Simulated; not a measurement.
**C: do energies and stresses tell the same story?**

Method: DFT r2SCAN, scalar-relativistic, plane waves, PAW.

Cutoff 500 eV; k points 12×12×4 on the computed 8-atom cell (Γ-centred); Gaussian smearing, width 0.02 eV; no spin polarisation.

Relaxed cell: P6_3/mmc, a = 2.510 Å, b = 2.510 Å, c = 8.280 Å, α = 90.00°, β = 90.00°, γ = 120.00°, 8 atoms in the primitive cell.

Energies at zero smearing and pressures from the stress tensor, at volumes with shape and atoms relaxed:
```json
{"V (Å³/atom)": "4.969", "E − E(first) (meV/atom)": "0.00", "P (GPa)": "72.69"}
{"V (Å³/atom)": "5.138", "E − E(first) (meV/atom)": "-64.84", "P (GPa)": "50.50"}
{"V (Å³/atom)": "5.308", "E − E(first) (meV/atom)": "-107.81", "P (GPa)": "31.25"}
{"V (Å³/atom)": "5.477", "E − E(first) (meV/atom)": "-131.81", "P (GPa)": "14.53"}
{"V (Å³/atom)": "5.647", "E − E(first) (meV/atom)": "-139.31", "P (GPa)": "0.00"}
{"V (Å³/atom)": "5.816", "E − E(first) (meV/atom)": "-132.48", "P (GPa)": "-12.63"}
{"V (Å³/atom)": "5.985", "E − E(first) (meV/atom)": "-113.18", "P (GPa)": "-23.61"}
{"V (Å³/atom)": "6.211", "E − E(first) (meV/atom)": "-70.87", "P (GPa)": "-36.03"}
```

**Question.** Check P = −dE/dV between neighbouring volumes, and get the bulk modulus from the pressures alone.

**Answer.** With 1 eV/Å³ = 160.2 GPa:
```tsv
middle V (Å³/atom)	−ΔE/ΔV (GPa)	mean P (GPa)
5.054	61.330	61.595
5.223	40.644	40.872
5.392	22.692	22.888
5.562	7.095	7.265
5.731	-6.462	-6.314
5.901	-18.245	-18.117
6.098	-30.014	-29.818
```

The two differ by 0.27 GPa at most. The mean of two end pressures misses the average over a step by about ΔV² P″/12, up to 0.26 GPa here; with that taken off 0.00 GPa remains. Around V = 5.647 Å³/atom, the two neighbours give B = −V ΔP/ΔV = 5.647 × 27.16 / 0.339 = 452.6 GPa, against B0 = 450.8 GPa from the Birch–Murnaghan fit of the energies.

Wall times with 8 atoms in the input, where recorded: r2SCAN fixed-volume relaxation (7 runs), 14 to 20 s each on 2 threads of Intel Xeon at 2.7 GHz; r2SCAN cell relaxation, 18 s on 2 threads of Arm Neoverse V2; r2SCAN single point, 73 s on 2 threads of Intel Xeon at 2.7 GHz. Launch command: `dft run input.yaml --threads 2 --pin off --max-ram 5120MiB --backend cpu --events-out ev --progress --plain --runs-dir out`. Each time covers all that its run computed. The hosts were shared with other jobs. The program was a development build.
